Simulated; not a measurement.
## Structures of NiO2: which is lowest?

Plane-wave DFT with scalar-relativistic PAW potentials, cutoff 500 eV, Γ-centred meshes chosen by cell and gap, Gaussian smearing with energies taken to zero width. Every cell was relaxed (cell and atoms) in a run of its own, within the symmetry of its start. Functional: r2SCAN.

Relaxed structures (starts from databases or built by putting these elements on another compound's sites):
A. C2/m, 3 atoms in the computed cell, a = 4.809 Å, b = 2.777 Å, c = 4.879 Å, β = 109.0°; sites (symmetry × multiplicity) Ni 2/m × 2, O m × 4; start: database
B. R-3m, 3 atoms in the computed cell, a = 2.774 Å, c = 15.322 Å; sites (symmetry × multiplicity) Ni -3m × 3, O 3m × 6; start: database

Problem. Rank them by energy. Could pressure change the order?

Solution.
```csv
structure,group,E − E(lowest) (meV/atom),V (Å³/atom),gap on mesh (eV)
A,C2/m,0.0,10.26,1.48
B,R-3m,7.0,11.34,1.62
```

A is lowest, 7 meV/atom under B. The lowest is also the densest of these, so pressure wouldn't bring one of the others in at first order. Other structures may lie lower than all of these, and vibrations aren't counted.

Each cell of NiO2 holds layers, and where no dispersion correction was added their binding is poorly described.

Cost: of two timed runs behind this (r2SCAN cell relaxation; inputs of 3 atoms), the shorter needed 35 s of wall time and the longer 37 s, on one thread of Intel Xeon Platinum 8259CL (Skylake/Cascade Lake), where recorded. Some hosts were shared, and the program was a development build.
